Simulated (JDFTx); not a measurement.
The system is ZrSeS.

```
CELL_PARAMETERS angstrom
3.75002 0.00000 0.00000
-1.87501 3.24762 0.00000
0.00000 0.00000 6.23482
ATOMIC_POSITIONS crystal
Zr 0.99001 0.97891 0.01503
Se 0.66344 0.33596 0.75687
S 0.34047 0.66314 0.23098
```

The cell comes from a database or a generator and needn't be the stable form of this composition.

The cell isn't the ideal one: atoms moved at random, drawn with an rms of 0.05 Å.

Below is the output of JDFTx 1.7.0 (patched build) for this cell. Logs are shortened: lines on timing, memory, paths and dates and some standing lists are left out, and cuts for length are marked.

```text
*************** JDFTx 1.7.0 (patched build) ***************

Input parsed successfully to the following command list (including defaults):
[... the input with its defaults ...]

---------- Setting up symmetries ----------

Found 24 point-group symmetries of the bravais lattice
Found 1 space-group symmetries with basis
Applied RMS atom displacement 0 bohrs to make symmetries exact.

---------- Initializing the Grid ----------
R =
[      7.08652     -3.54326            0  ]
[            0       6.1371            0  ]
[            0            0      11.7821  ]
unit cell volume = 512.412
G =
[   0.886639   0.511901         -0  ]
[          0     1.0238          0  ]
[          0         -0   0.533282  ]
Minimum fftbox size, Smin = [  60  60  100  ]
Chosen fftbox size, S = [  60  60  100  ]

---------- Initializing tighter grid for wavefunction operations ----------
R =
[      7.08652     -3.54326            0  ]
[            0       6.1371            0  ]
[            0            0      11.7821  ]
unit cell volume = 512.412
G =
[   0.886639   0.511901         -0  ]
[          0     1.0238          0  ]
[          0         -0   0.533282  ]
Minimum fftbox size, Smin = [  44  44  72  ]
Chosen fftbox size, S = [  48  48  72  ]

---------- Exchange Correlation functional ----------
Initalized PBEsol GGA exchange.
Initalized PBEsol GGA correlation.

---------- Setting up pseudopotentials ----------
Width of ionic core gaussian charges (only for fluid interactions / plotting) set to 0

Reading pseudopotential file 'pseudo/Zr.upf':
  'Zr' pseudopotential, 'PBESOL' functional
  Generated using ONCVPSP code by D. R. Hamann
  12 valence electrons, 4 orbitals, 6 projectors, 1001 radial grid points, with lMax = 2
    4S    l: 0   occupation:  2.0   eigenvalue: -2.001217
[... 67 lines left out ...]
	FillingsUpdate:  mu: +0.285984325  nElectrons: 34.000000
SCF: Cycle:  3   F: -169.209004966482325   dF: -1.208e-03   |Residual|: 9.804e-03   |deigs|: 1.178e-03
	FillingsUpdate:  mu: +0.287122990  nElectrons: 34.000000
SCF: Cycle:  4   F: -169.209081111595083   dF: -7.615e-05   |Residual|: 2.924e-03   |deigs|: 1.276e-03
	FillingsUpdate:  mu: +0.287596633  nElectrons: 34.000000
SCF: Cycle:  5   F: -169.209103462948548   dF: -2.235e-05   |Residual|: 1.302e-03   |deigs|: 5.043e-04
	FillingsUpdate:  mu: +0.287813241  nElectrons: 34.000000
SCF: Cycle:  6   F: -169.209105763932371   dF: -2.301e-06   |Residual|: 3.227e-04   |deigs|: 2.842e-04
	FillingsUpdate:  mu: +0.287850295  nElectrons: 34.000000
SCF: Cycle:  7   F: -169.209106250593607   dF: -4.867e-07   |Residual|: 1.076e-04   |deigs|: 3.743e-05
[... 5 lines left out ...]
SCF: Cycle: 10   F: -169.209106526425103   dF: -3.277e-08   |Residual|: 1.224e-05   |deigs|: 7.510e-06
	FillingsUpdate:  mu: +0.287844170  nElectrons: 34.000000
SCF: Cycle: 11   F: -169.209106543106628   dF: -1.668e-08   |Residual|: 8.386e-06   |deigs|: 6.355e-06
	FillingsUpdate:  mu: +0.287843563  nElectrons: 34.000000
SCF: Cycle: 12   F: -169.209106550471432   dF: -7.365e-09   |Residual|: 4.379e-06   |deigs|: 4.398e-06
	FillingsUpdate:  mu: +0.287843582  nElectrons: 34.000000
SCF: Cycle: 13   F: -169.209106554625805   dF: -4.154e-09   |Residual|: 3.463e-06   |deigs|: 5.203e-06
	FillingsUpdate:  mu: +0.287843370  nElectrons: 34.000000
SCF: Cycle: 14   F: -169.209106556133463   dF: -1.508e-09   |Residual|: 1.121e-06   |deigs|: 2.570e-06
	FillingsUpdate:  mu: +0.287843362  nElectrons: 34.000000
SCF: Cycle: 15   F: -169.209106557282382   dF: -1.149e-09   |Residual|: 2.043e-06   |deigs|: 3.634e-06
	FillingsUpdate:  mu: +0.287843251  nElectrons: 34.000000
SCF: Cycle: 16   F: -169.209106557582913   dF: -3.005e-10   |Residual|: 3.365e-07   |deigs|: 1.542e-06
	FillingsUpdate:  mu: +0.287843290  nElectrons: 34.000000
SCF: Cycle: 17   F: -169.209106557840045   dF: -2.571e-10   |Residual|: 1.300e-06   |deigs|: 2.231e-06
SCF: Converged (|Delta E|<1.000000e-09 for 2 iters).

Setting wave functions to eigenvectors of Hamiltonian
Converging empty states (this may take a while): |deigs|: 5.788e-06

# Stress tensor in Cartesian coordinates [Eh/a0^3]:
[  6.74945e-05 -1.34733e-05  3.66043e-05  ]
[ -1.34733e-05  7.01309e-05  -8.1592e-06  ]
[  3.66043e-05  -8.1592e-06 -4.54288e-06  ]

# Ionic positions in lattice coordinates:
ion Zr  -0.009991000000000  -0.021095000000000   0.015026000000000 1
ion Se   0.663443000000000   0.335956000000000   0.756867000000000 1
ion S   0.340470000000000   0.663135000000000   0.230975000000000 1

# Forces in Cartesian coordinates:
force Zr   0.001781475925479   0.004107476089412  -0.001702583757870 1
force Se   0.002569387096370  -0.002645448597283  -0.001267475126913 1
force S  -0.004355656180307  -0.001462766816478   0.002950697031076 1

# Energy components:
   Eewald =      -95.1521255615674590
       EH =       58.6567920570400503
     Eloc =     -160.1035030881955379
      Enl =      -45.6778447129996792
      Exc =      -37.0673765837783620
 Exc_core =       13.6732961611467463
       KE =       96.4616561061858846
-------------------------------------
     Etot =     -169.2091056221682948
       TS =        0.0000009356717442
-------------------------------------
        F =     -169.2091065578400446

IonicMinimize: Iter:   0  F: -169.209106557840045  |grad|_K:  2.748e-03
IonicMinimize: None of the convergence criteria satisfied after 0 iterations.

#--- Lowdin population analysis ---
# oxidation-state Zr +0.722
# oxidation-state Se -0.269
# oxidation-state S -0.328

Dumping 'run.eigStats' ...
	eMin: -1.530812 at state 0 ( [ +0.000000 +0.000000 +0.000000 ] spin 0 )
	HOMO: +0.275840 at state 0 ( [ +0.000000 +0.000000 +0.000000 ] spin 0 )
	mu  : +0.287843
	LUMO: +0.300564 at state 143 ( [ +0.500000 +0.000000 +0.400000 ] spin 0 )
	eMax: +0.589000 at state 149 ( [ +0.500000 +0.250000 +0.000000 ] spin 0 )
	HOMO-LUMO gap: +0.024724
	Optical gap  : +0.045311 at state 0 ( [ +0.000000 +0.000000 +0.000000 ] spin 0 )
Done!
```

Q: What input gives this log?

A: Single point with PBEsol, no spin polarisation. The files as run (others can give the same):

ZrSeS.in
```
lattice \
    7.0865180069    -3.5432590034     0.0000000000 \
    0.0000000000     6.1371046182     0.0000000000 \
    0.0000000000     0.0000000000    11.7821039261
coords-type Lattice
ion Zr    -0.0099910000    -0.0210950000     0.0150260000 1
ion Se     0.6634430000     0.3359560000     0.7568670000 1
ion S      0.3404700000     0.6631350000     0.2309750000 1

ion-species pseudo/Zr.upf
ion-species pseudo/Se.upf
ion-species pseudo/S.upf
elec-cutoff 43 344
elec-ex-corr gga-PBEsol
kpoint-folding 8 8 5
elec-smearing Fermi 0.0018374661
elec-n-bands 24
electronic-SCF nIterations 100 energyDiffThreshold 1e-09
electronic-minimize nIterations 30 energyDiffThreshold 1e-7
converge-empty-states yes
forces-output-coords Cartesian

dump-name run.$VAR
dump End Ecomponents EigStats BandEigs Kpoints Forces Stress
```

Potentials or basis: PseudoDojo-SR-PBEsol-0.4.1-standard with smoothed tails.
The run is started by
```sh
$ jdftx -c 1 -i ZrSeS.in -o ZrSeS.out
```

Caveat: an odd mesh through Γ misses points on the zone boundary, where band edges often lie.

The PBEsol single point behind this (3 atoms in its input) took 34 min of wall time on one thread of Arm Neoverse V1. The host was shared, so the time is rough.
